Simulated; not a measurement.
# Structure relaxation of Zr2InN

Method: DFT PBE, scalar-relativistic, plane waves, PAW. Cutoff 420 eV, Γ-centred k mesh, Gaussian smearing, no spin polarisation in the final step.

This is the end of a relaxation of cell and atoms.

```
CELL_PARAMETERS angstrom
3.30208 0.00000 0.00000
-1.65104 2.85969 0.00000
0.00000 0.00000 14.95209
ATOMIC_POSITIONS crystal
Zr 0.66667 0.33333 0.91676
Zr 0.33333 0.66667 0.08324
Zr 0.33333 0.66667 0.41676
Zr 0.66667 0.33333 0.58324
In 0.66667 0.33333 0.25000
In 0.33333 0.66667 0.75000
N 0.00000 0.00000 0.00000
N 0.00000 0.00000 0.50000
```

Formation energies are uncorrected and refer to the elements' standard structures at the same level (N₂ as a molecule).

(1) What space group does it have?

(2) How far does it lie from the elements in energy?

(3) Is it a metal?

Results:

(1) P6_3/mmc (No. 194). Conventional cell: a = 3.302 Å, c = 14.952 Å. Zr is coordinated by 3 N at 2.28 Å; around In lie 6 Zr at 3.14 Å and 6 In at 3.30 Å; N is coordinated by 6 Zr at 2.28 Å.

(2) -1.09 eV/atom.

(3) Yes, bands cross the Fermi level on the 12×12×4 mesh.

The final run used a 12×12×4 mesh on its 8-atom cell and 0.10 eV smearing. The k mesh leaves about 4 meV/atom of noise in metals.

Cost: 2 runs of about 1.5 core-minutes in all, on Arm Neoverse V2 (shared hosts).